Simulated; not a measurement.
**Zone-centre phonons of TaRu at 2 GPa: input and output**

The calculation used DFT PBE, scalar-relativistic, plane waves, PAW.

Launched with:
```bash
dft run input.yaml --threads 1 --pin off --max-ram 3072MiB --backend cpu --events-out ev --progress --plain --runs-dir out
```

Input (bare energies are in eV):
```yaml
crystal:
  lattice:
    - [3.0530328997, 0.0, 0.0]
    - [0.0, 3.0530328997, 0.0]
    - [0.0, 0.0, 3.4081876973]
  atoms:
    - { symbol: Ta, position: [0.5, 0.5, 0.5] }
    - { symbol: Ru, position: [0.0, 0.0, 0.0] }
basis:
  ecutwfc: 420
kpoints:
  mp_grid: { grid: [14, 14, 12] }
hamiltonian:
  xc: pbe
scf:
  occupations: { method: fermi_dirac, width: 0.15 }
output:
  eigenvalues: true
phonons:
  method: dfpt
  eigenvectors: true
```

The end of the output:
```
--- Phonons (Γ-DFPT): 4 representative perturbations + reference, on 448 of 2352 k-points (Σ response iterations 12) ---
  k mesh reduced under 8 symmetry operations, with k and −k counted as one. Each operation leaves every solved displacement unchanged or reverses it
  ASR residual: 2.833e-3 → 0.000e0 eV/Å²; symmetrization residual: 4.211e-6 eV/Å²
  ASR residual per site (eV/Å²): 1.74e-3 2.83e-3
  Γ frequencies (cm⁻¹): 0.00 0.00 0.00 147.23 148.71 148.71
  non-analytic LO–TO correction: not included (Born effective charges unavailable; polar crystals: no LO–TO splitting at Γ)
```

Time: 110 s on 1 thread of Arm Neoverse V2, with other jobs on the host, peak memory 1 GiB.

In a metal, frequencies and elastic constants depend on the k mesh and the smearing, soft modes and shear constants most. Spin–orbit coupling is left out, which can shift energies with elements as heavy as these.